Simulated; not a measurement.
# WO3: rattled cells

Aim: for WO3, compute energies and forces of randomly disturbed cells.

Method: DFT PBE, scalar-relativistic, plane waves, PAW.

## 1. The system as given

Symmetry: Pm-3m, No. 221, cubic system. The conventional cell has a = 3.806 Å, b = 3.806 Å, c = 3.806 Å, α = 90.00°, β = 90.00°, γ = 90.00°. W (site symmetry m-3m) has 6 O at 1.90 Å as nearest neighbours. O (site symmetry 4/mmm) has 2 W at 1.90 Å as nearest neighbours.

As a file:

```xyz
4
Lattice="3.8062 0.0000 0.0000 0.0000 3.8062 0.0000 0.0000 0.0000 3.8062" Properties=species:S:1:pos:R:3 pbc="T T T"
W     0.0000    0.0000    0.0000
O     0.0000    0.0000    1.9031
O     0.0000    1.9031    0.0000
O     1.9031    0.0000    0.0000
```

Source of the structure: the Materials Project (structure only).

## 2. Quick check of gap, pressure and forces

The input, input.yaml:

```yaml
crystal:
  lattice:
    - [3.80620475, 0.0, 0.0]
    - [0.0, 3.80620475, 0.0]
    - [0.0, 0.0, 3.80620475]
  atoms:
    - { symbol: W, position: [0.0, 0.0, 0.0] }
    - { symbol: O, position: [0.0, 0.0, 0.5] }
    - { symbol: O, position: [0.0, 0.5, 0.0] }
    - { symbol: O, position: [0.5, 0.0, 0.0] }
basis:
  ecutwfc: 420
kpoints:
  mp_grid: { grid: [6, 6, 6] }
hamiltonian:
  xc: pbe
scf:
  occupations: { method: gaussian, width: 0.1 }
output:
  forces: true
  stress: true
  eigenvalues: true
```

On the command line:

```console
$ dft run input.yaml --threads 1 --pin off --max-ram 2560MiB --backend cpu --events-out ev --progress --plain --runs-dir out
```

Log, shortened:

```text
Warning: RAYON_NUM_THREADS=1 ignored (pool sized by the plan → 1); use --threads N
[...]
Pseudopotentials: kind: paw
Pseudopotential: W, paw, valence charge 14, recommended cutoff 420 eV (normal), W.paw
Pseudopotential: O, paw, valence charge 6, recommended cutoff 420 eV (normal), O.paw
Functional definition: PBE
[...]
Crystal: 4 atoms, lattice volume = 55.141 Å³
Basis set: ecut = 420 eV, 1045 PW (Γ), exchange–correlation on 54×54×54 points (8 copies of the dense FFT grid, shifted against one another)
Bands: 20, of which v1, the nominal top of the filled ones, is band 16 counted from 1 (15 counted from 0)
Symmetry: 48 space group operations
Space group: Pm-3m (ITA 221), of the structure as read, at distance tolerance 3.8e-5 Å
k-points: 20 of 216
[...]
SCF iter   1: F=—  HF=-12088.249911 eV  |F-HF|=—  |Δ(HF+E_count)|=         —  Δρ=3.35e-3  dr2=1.53e-3  ethr=1.77e-3  ⟨swp⟩=5.8  Hψ=1940  notcnv=0
[...]
SCF iter   6: F=-12088.248817 eV  HF=-12088.248817 eV  |F-HF|=7.74e-9  |Δ(HF+E_count)|=   9.92e-8  Δρ=1.05e-5  dr2=3.87e-8  ethr=3.13e-10  ⟨swp⟩=3.4  Hψ=1613  notcnv=0
[...]
SCF converged after 6 iterations
Free energy (F): -12088.248817 eV
[...]
E sigma→0 (E₀):  -12088.248817 eV
Entropy (-TS):   -0.000000 eV (-0.000 meV/atom)
Fermi energy:    6.405962 eV
[...]
--- Forces (eV/Å), atoms counted from 1 ---
  atom   1  W      0.00000000    -0.00000000    -0.00000000
  atom   2  O      0.00000000    -0.00000000     0.00000000
  atom   3  O      0.00000000     0.00000000     0.00000000
  atom   4  O      0.00000000    -0.00000000     0.00000000
[...]
--- Stress (GPa, compression-positive) ---
        3.779754      -0.000000       0.000000
        0.000000       3.779754       0.000000
        0.000000       0.000000       3.779754
  P = ⅓ Tr σ = 3.7798 GPa (37.798 kbar)
--- Band table (eV; the first three rows and the last of 20) ---
  k-point 0: bands = ["-68.7067", "-32.9138", "-32.9138", "-32.9138", "-12.3539", "-11.5659", "-11.5659", "2.9980", "2.9980", "2.9980", "4.9127", "4.9127", "4.9127", "5.0459", "5.0459", "5.0459", "6.7214", "6.7214", "6.7214", "11.7042"]
[...]
```

Wall time 1.1 s (1 thread of AMD EPYC 7R43 (Zen 3), shared host); peak memory 0.35 GiB.

The cell is taken as given, not relaxed at this level.

## 3. The reference: the undisturbed cell on the scan's mesh

Changes to input.yaml since step 2:

```diff
@@ -17,3 +17,3 @@
 scf:
-  occupations: { method: gaussian, width: 0.1 }
+  occupations: { method: gaussian, width: 0.05 }
 output:
```

On the command line:

```console
$ dft run input.yaml --threads 1 --pin off --max-ram 2560MiB --backend cpu --events-out ev --progress --plain --runs-dir out
```

Log, shortened:

```text
Warning: RAYON_NUM_THREADS=1 ignored (pool sized by the plan → 1); use --threads N
[...]
[... 4 set-up lines as earlier in the session ...]
[...]
Crystal: 4 atoms, lattice volume = 55.141 Å³
Basis set: ecut = 420 eV, 1045 PW (Γ), exchange–correlation on 54×54×54 points (8 copies of the dense FFT grid, shifted against one another)
Bands: 20, of which v1, the nominal top of the filled ones, is band 16 counted from 1 (15 counted from 0)
[... 2 set-up lines as earlier in the session ...]
k-points: 20 of 216
[...]
SCF iter   1: F=—  HF=-12088.249916 eV  |F-HF|=—  |Δ(HF+E_count)|=         —  Δρ=3.35e-3  dr2=1.53e-3  ethr=1.77e-3  ⟨swp⟩=6.0  Hψ=1973  notcnv=0
[...]
SCF iter   6: F=-12088.248817 eV  HF=-12088.248817 eV  |F-HF|=7.83e-9  |Δ(HF+E_count)|=   9.82e-8  Δρ=1.05e-5  dr2=3.89e-8  ethr=3.13e-10  ⟨swp⟩=3.4  Hψ=1617  notcnv=0
[...]
SCF converged after 6 iterations
Free energy (F): -12088.248817 eV
[...]
E sigma→0 (E₀):  -12088.248817 eV
Fermi energy:    6.401582 eV
[...]
--- Forces (eV/Å), atoms counted from 1 ---
  atom   1  W     -0.00000000     0.00000000     0.00000000
  atom   2  O      0.00000000     0.00000000     0.00000000
  atom   3  O      0.00000000    -0.00000000     0.00000000
  atom   4  O     -0.00000000    -0.00000000     0.00000000
[...]
--- Stress (GPa, compression-positive) ---
        3.779755      -0.000000       0.000000
       -0.000000       3.779755       0.000000
        0.000000       0.000000       3.779755
  P = ⅓ Tr σ = 3.7798 GPa (37.798 kbar)
--- Band table (eV; the first three rows and the last of 20) ---
  k-point 0: bands = ["-68.7067", "-32.9138", "-32.9138", "-32.9138", "-12.3539", "-11.5659", "-11.5659", "2.9980", "2.9980", "2.9980", "4.9127", "4.9127", "4.9127", "5.0459", "5.0459", "5.0459", "6.7214", "6.7214", "6.7214", "11.7042"]
[...]
```

Wall time 1.2 s (1 thread of AMD EPYC 7R43 (Zen 3), shared host); peak memory 0.35 GiB.

Reference values: F = -12088.2488 eV; pressure 3.78 GPa; largest force 0.000 eV/Å; gap on the mesh 0.64 eV.

## 4. Next: rattled cells

All atoms are moved at random with no net shift, in some cells together with a random strain.

## 5. Point rms move = 0.187 Å

The input, input.yaml:

```yaml
crystal:
  lattice:
    - [3.80620475, 0.0, 0.0]
    - [0.0, 3.80620475, 0.0]
    - [0.0, 0.0, 3.80620475]
  atoms:
    - { symbol: W, position: [-0.0077257781, -0.0108970184, -0.0515011154] }
    - { symbol: O, position: [0.0054400422, 0.0067373975, 0.5480524348] }
    - { symbol: O, position: [0.0201840576, 0.4604983217, -0.0085132568] }
    - { symbol: O, position: [0.4821016782, 0.0436612992, 0.0119619373] }
basis:
  ecutwfc: 420
kpoints:
  mp_grid: { grid: [6, 6, 6] }
hamiltonian:
  xc: pbe
scf:
  occupations: { method: gaussian, width: 0.05 }
output:
  forces: true
  stress: true
  eigenvalues: true
```

On the command line:

```console
$ dft run input.yaml --threads 1 --pin off --max-ram 2560MiB --backend cpu --events-out ev --progress --plain --runs-dir out
```

Log, shortened:

```text
Warning: RAYON_NUM_THREADS=1 ignored (pool sized by the plan → 1); use --threads N
[...]
[... 4 set-up lines as earlier in the session ...]
[...]
Crystal: 4 atoms, lattice volume = 55.141 Å³
Basis set: ecut = 420 eV, 1045 PW (Γ), exchange–correlation on 54×54×54 points (8 copies of the dense FFT grid, shifted against one another)
Bands: 20, of which v1, the nominal top of the filled ones, is band 16 counted from 1 (15 counted from 0)
Symmetry: 1 space group operations
Space group: P1 (ITA 1), of the structure as read, at distance tolerance 3.8e-5 Å
k-points: 112 of 216 (time reversal used)
[...]
SCF iter   1: F=—  HF=-12086.140848 eV  |F-HF|=—  |Δ(HF+E_count)|=         —  Δρ=6.44e-3  dr2=1.64e-2  ethr=1.77e-3  ⟨swp⟩=6.0  Hψ=11098  notcnv=0
[...]
SCF iter   8: F=-12086.139319 eV  HF=-12086.139319 eV  |F-HF|=3.99e-8  |Δ(HF+E_count)|=   3.67e-7  Δρ=1.35e-5  dr2=8.25e-8  ethr=3.13e-10  ⟨swp⟩=6.2  Hψ=10150  notcnv=0
[...]
SCF converged after 8 iterations
Free energy (F): -12086.139319 eV
[...]
E sigma→0 (E₀):  -12086.139319 eV
Fermi energy:    7.185311 eV
[...]
--- Forces (eV/Å), atoms counted from 1 ---
  atom   1  W     -0.92950148    -1.73440257    15.11845580
  atom   2  O     -0.05278198    -0.53651950   -16.72258847
  atom   3  O     -0.91381588     4.23102584     1.03253691
  atom   4  O      1.89608435    -1.96010768     0.57191865
[...]
--- Stress (GPa, compression-positive) ---
        2.812736      -0.643905      -0.238434
       -0.643905       9.661503       0.494301
       -0.238434       0.494302      85.497182
  P = ⅓ Tr σ = 32.6571 GPa (326.571 kbar)
--- Band table (eV; the first three rows and the last of 112) ---
  k-point 0: bands = ["-68.1388", "-33.5624", "-32.3764", "-32.2698", "-12.5219", "-11.5026", "-10.8636", "1.5992", "1.7130", "2.7067", "3.0560", "3.4337", "4.1614", "5.2698", "5.3796", "5.6879", "7.6385", "9.4194", "9.8947", "12.4672"]
[...]
```

Run time: 8.5 s. Hardware: 1 thread of AMD EPYC 7R43 (Zen 3), shared host; peak memory 0.45 GiB.

## 6. rms move = 0.114 Å

The input, input.yaml:

```yaml
crystal:
  lattice:
    - [3.80620475, 0.0, 0.0]
    - [0.0, 3.80620475, 0.0]
    - [0.0, 0.0, 3.80620475]
  atoms:
    - { symbol: W, position: [0.0037701824, 0.0124214429, -0.009618332] }
    - { symbol: O, position: [-0.010764449, -0.0121333352, 0.5391574007] }
    - { symbol: O, position: [-0.0164699377, 0.4966306825, -0.0254441918] }
    - { symbol: O, position: [0.5234642043, 0.0030812098, -0.0040948769] }
basis:
  ecutwfc: 420
kpoints:
  mp_grid: { grid: [6, 6, 6] }
hamiltonian:
  xc: pbe
scf:
  occupations: { method: gaussian, width: 0.05 }
output:
  forces: true
  stress: true
  eigenvalues: true
```

On the command line:

```console
$ dft run input.yaml --threads 1 --pin off --max-ram 2560MiB --backend cpu --events-out ev --progress --plain --runs-dir out
```

Log, shortened:

```text
[...]
SCF converged after 7 iterations
Free energy (F): -12087.791520 eV
[...]
E sigma→0 (E₀):  -12087.791520 eV
Fermi energy:    6.700631 eV
[...]
--- Forces (eV/Å), atoms counted from 1 ---
  atom   1  W      0.39926128     0.48432188     1.31733834
  atom   2  O      0.83919937    -0.15749957    -4.15427065
  atom   3  O      0.94814253    -0.09192234     1.52344367
  atom   4  O     -2.18658737    -0.23492210     1.31344346
[...]
--- Stress (GPa, compression-positive) ---
        7.619212       0.646340      -1.699796
        0.646339       8.076996       0.898393
       -1.699795       0.898394      20.550724
  P = ⅓ Tr σ = 12.0823 GPa (120.823 kbar)
--- Band table (eV; the first three rows and the last of 112) ---
  k-point 0: bands = ["-68.4645", "-32.9134", "-32.7094", "-32.6912", "-12.3187", "-11.6063", "-11.4100", "2.6976", "2.8752", "3.0374", "4.2877", "4.3576", "4.7400", "4.9973", "5.0173", "5.1609", "7.1748", "7.5469", "7.6949", "12.0004"]
[...]
```

Run time: 8.2 s. Hardware: 1 thread of AMD EPYC 7R43 (Zen 3), shared host; peak memory 0.45 GiB.

## 7. Point rms move = 0.342 Å

The input, input.yaml:

```yaml
crystal:
  lattice:
    - [3.8560476015, 0.0330746897, 0.0033920626]
    - [0.0330746897, 3.79606409, 0.0240490728]
    - [0.0033920626, 0.0240490728, 3.8268155013]
  atoms:
    - { symbol: W, position: [-0.0844631135, 0.110134172, 0.0350031374] }
    - { symbol: O, position: [0.0445311431, -0.0601521029, 0.5137833603] }
    - { symbol: O, position: [-0.002609936, 0.4527874125, -0.0432974129] }
    - { symbol: O, position: [0.5425419064, -0.0027694815, -0.0054890847] }
basis:
  ecutwfc: 420
kpoints:
  mp_grid: { grid: [6, 6, 6] }
hamiltonian:
  xc: pbe
scf:
  occupations: { method: gaussian, width: 0.05 }
output:
  forces: true
  stress: true
  eigenvalues: true
```

On the command line:

```console
$ dft run input.yaml --threads 1 --pin off --max-ram 2560MiB --backend cpu --events-out ev --progress --plain --runs-dir out
```

Log, shortened:

```text
[...]
SCF converged after 9 iterations
Free energy (F): -12078.377057 eV
[...]
E sigma→0 (E₀):  -12078.377057 eV
Fermi energy:    7.973566 eV
[...]
--- Forces (eV/Å), atoms counted from 1 ---
  atom   1  W     14.44429749   -44.35838154    10.90924956
  atom   2  O     -0.98552151     1.84244710    -0.24371564
  atom   3  O      8.38274664    45.85343452    -8.76325056
  atom   4  O    -21.84139175    -3.33719956    -1.90234635
[...]
--- Stress (GPa, compression-positive) ---
       98.556142      60.305831       2.069034
       60.305835     180.902547     -34.933027
        2.069033     -34.933032      -5.829220
  P = ⅓ Tr σ = 91.2098 GPa (912.098 kbar)
--- Band table (eV; the first three rows and the last of 112) ---
  k-point 0: bands = ["-67.7480", "-35.1334", "-32.5649", "-31.5744", "-12.7418", "-10.7976", "-9.6284", "-0.9032", "-0.4529", "0.5517", "2.0393", "2.5508", "4.0227", "4.5013", "4.6249", "6.0933", "10.6203", "11.2979", "12.0311", "13.3328"]
[...]
```

It took 8.7 s on 1 thread of AMD EPYC 7R43 (Zen 3), shared host; peak memory 0.46 GiB.

## 8. Point rms move = 0.127 Å

The input, input.yaml:

```yaml
crystal:
  lattice:
    - [3.7811457097, -0.003615476, 0.018055522]
    - [-0.003615476, 3.7140919723, -0.0686624551]
    - [0.018055522, -0.0686624551, 3.9441114083]
  atoms:
    - { symbol: W, position: [0.0074630078, -0.0288786486, 0.0141610982] }
    - { symbol: O, position: [-0.0086947048, -0.0123308702, 0.4824732612] }
    - { symbol: O, position: [-0.0127197531, 0.5246783705, -0.0262847874] }
    - { symbol: O, position: [0.5139514501, 0.0165311484, 0.029650428] }
basis:
  ecutwfc: 420
kpoints:
  mp_grid: { grid: [6, 6, 6] }
hamiltonian:
  xc: pbe
scf:
  occupations: { method: gaussian, width: 0.05 }
output:
  forces: true
  stress: true
  eigenvalues: true
```

On the command line:

```console
$ dft run input.yaml --threads 1 --pin off --max-ram 2560MiB --backend cpu --events-out ev --progress --plain --runs-dir out
```

Log, shortened:

```text
Warning: RAYON_NUM_THREADS=1 ignored (pool sized by the plan → 1); use --threads N
[...]
[... 4 set-up lines as earlier in the session ...]
[...]
Crystal: 4 atoms, lattice volume = 55.370 Å³
Basis set: ecut = 420 eV, 1075 PW (Γ), exchange–correlation on 54×50×54 points (8 copies of the dense FFT grid, shifted against one another)
Bands: 20, of which v1, the nominal top of the filled ones, is band 16 counted from 1 (15 counted from 0)
[... 2 set-up lines as earlier in the session ...]
k-points: 112 of 216 (time reversal used)
[...]
SCF iter   1: F=—  HF=-12087.718393 eV  |F-HF|=—  |Δ(HF+E_count)|=         —  Δρ=3.27e-3  dr2=3.62e-3  ethr=1.77e-3  ⟨swp⟩=6.0  Hψ=11167  notcnv=0
[...]
SCF iter   8: F=-12087.718875 eV  HF=-12087.718875 eV  |F-HF|=2.27e-8  |Δ(HF+E_count)|=   4.25e-8  Δρ=1.09e-5  dr2=5.91e-8  ethr=3.13e-10  ⟨swp⟩=5.2  Hψ=8623  notcnv=0
[...]
SCF converged after 8 iterations
Free energy (F): -12087.718875 eV
[...]
E sigma→0 (E₀):  -12087.718875 eV
Fermi energy:    6.724513 eV
[...]
--- Forces (eV/Å), atoms counted from 1 ---
  atom   1  W      0.46727201     4.33131393     1.46323955
  atom   2  O      0.54906348     0.59906227     0.38797151
  atom   3  O      0.33337589    -5.48830175    -0.86826225
  atom   4  O     -1.34969404     0.55799430    -0.98294133
[...]
--- Stress (GPa, compression-positive) ---
        6.392615      -0.028897       0.030899
       -0.028897      40.575378       3.533057
        0.030899       3.533058      -7.541331
  P = ⅓ Tr σ = 13.1422 GPa (131.422 kbar)
--- Band table (eV; the first three rows and the last of 112) ---
  k-point 0: bands = ["-68.4787", "-33.1259", "-32.6999", "-32.6595", "-12.6986", "-11.7249", "-11.0341", "2.5016", "2.7723", "2.8573", "3.3919", "3.6895", "4.4130", "5.0637", "5.0960", "5.1381", "7.1798", "8.1889", "8.4685", "11.5619"]
[...]
```

It took 9.3 s on 1 thread of AMD EPYC 7R43 (Zen 3), shared host; peak memory 0.45 GiB.

## 9. rms move = 0.251 Å

The input, input.yaml:

```yaml
crystal:
  lattice:
    - [4.3311783874, -0.1513840645, -0.0083348286]
    - [-0.1513840645, 3.622342401, -0.0975629642]
    - [-0.0083348286, -0.0975629642, 3.7858871143]
  atoms:
    - { symbol: W, position: [-0.0085309936, 0.0227262631, 0.0885215794] }
    - { symbol: O, position: [0.017414261, 0.0010554691, 0.4562604926] }
    - { symbol: O, position: [-0.0111588149, 0.4921162434, -0.0739269263] }
    - { symbol: O, position: [0.5022755476, -0.0158979756, 0.0291448544] }
basis:
  ecutwfc: 420
kpoints:
  mp_grid: { grid: [6, 6, 6] }
hamiltonian:
  xc: pbe
scf:
  occupations: { method: gaussian, width: 0.05 }
output:
  forces: true
  stress: true
  eigenvalues: true
```

On the command line:

```console
$ dft run input.yaml --threads 1 --pin off --max-ram 2560MiB --backend cpu --events-out ev --progress --plain --runs-dir out
```

Log, shortened:

```text
Warning: RAYON_NUM_THREADS=1 ignored (pool sized by the plan → 1); use --threads N
[...]
[... 4 set-up lines as earlier in the session ...]
[...]
Crystal: 4 atoms, lattice volume = 59.268 Å³
Basis set: ecut = 420 eV, 1165 PW (Γ), exchange–correlation on 60×50×54 points (8 copies of the dense FFT grid, shifted against one another)
Bands: 20, of which v1, the nominal top of the filled ones, is band 16 counted from 1 (15 counted from 0)
[... 1 set-up line as earlier in the session ...]
Space group: P1 (ITA 1), of the structure as read, at distance tolerance 3.9e-5 Å
k-points: 112 of 216 (time reversal used)
[...]
SCF iter   1: F=—  HF=-12082.218521 eV  |F-HF|=—  |Δ(HF+E_count)|=         —  Δρ=1.51e-2  dr2=1.29e-1  ethr=1.77e-3  ⟨swp⟩=6.2  Hψ=11153  notcnv=0
[...]
SCF iter   9: F=-12082.188959 eV  HF=-12082.188959 eV  |F-HF|=2.01e-9  |Δ(HF+E_count)|=   1.81e-7  Δρ=1.04e-5  dr2=3.32e-8  ethr=3.13e-10  ⟨swp⟩=6.0  Hψ=10582  notcnv=0
[...]
SCF converged after 9 iterations
Free energy (F): -12082.188959 eV
[...]
E sigma→0 (E₀):  -12082.188959 eV
Fermi energy:    6.275427 eV
[...]
--- Forces (eV/Å), atoms counted from 1 ---
  atom   1  W     -3.95691621    -0.01887769   -37.00976201
  atom   2  O      2.69852759    -2.30739649    35.70015913
  atom   3  O      0.25889454     1.91639330     0.81718041
  atom   4  O      0.99947222     0.40986403     0.49223029
[...]
--- Stress (GPa, compression-positive) ---
      -38.767324       3.561244       8.454382
        3.561244       9.852143      -9.673878
        8.454383      -9.673879     147.971296
  P = ⅓ Tr σ = 39.6854 GPa (396.854 kbar)
--- Band table (eV; the first three rows and the last of 112) ---
  k-point 0: bands = ["-69.3652", "-36.0102", "-33.3671", "-33.1850", "-13.9302", "-12.2243", "-10.0742", "-1.5748", "-1.1907", "0.7391", "2.0149", "2.4971", "2.5616", "4.4969", "5.2893", "5.7374", "6.6534", "9.2840", "9.6878", "10.8864"]
[...]
```

Run time: 10 s. Hardware: 1 thread of AMD EPYC 7R43 (Zen 3), shared host; peak memory 0.45 GiB.

## 10. The scan collected

The scan, with free energies counted from the undisturbed cell:

| rms move (Å) | ΔE (meV/atom) | largest force (eV/Å) | shortest distance (Å) | pressure (GPa) | gap on the mesh (eV) |
| --- | --- | --- | --- | --- | --- |
| 0.000 | 0.0 | 0.00 | 1.90 | 3.8 | 0.64 |
| 0.114 | 114.3 | 4.24 | 1.72 | 12.1 | 0.95 |
| 0.127 | 132.5 | 5.57 | 1.66 | 13.1 | 0.91 |
| 0.187 | 527.4 | 16.73 | 1.53 | 32.7 | 0.91 |
| 0.251 | 1515.0 | 37.22 | 1.40 | 39.7 | 0.76 |
| 0.342 | 2467.9 | 47.91 | 1.37 | 91.2 | 3.06 |

## 11. Results

| quantity | value |
| --- | --- |
| costliest cell | 2467.9 meV/atom at an rms move of 0.342 Å |

In words: Cutoff, mesh or smearing here differ from converged choices, so read the numbers with care. The cost runs from 114.3 to 2467.9 meV/atom. Energy over the square of the rms move lies between 8.3 and 24.0 eV/Å² per atom; a harmonic solid under isotropic random moves would keep it roughly constant, while strain and close contacts change it. The gap on the mesh stays between 0.64 and 3.06 eV. Spin-orbit coupling is left out, which matters for the bands of W. Where forces pass 15 eV/Å atoms stand far too close, the PAW spheres overlap strongly and those numbers are rough.
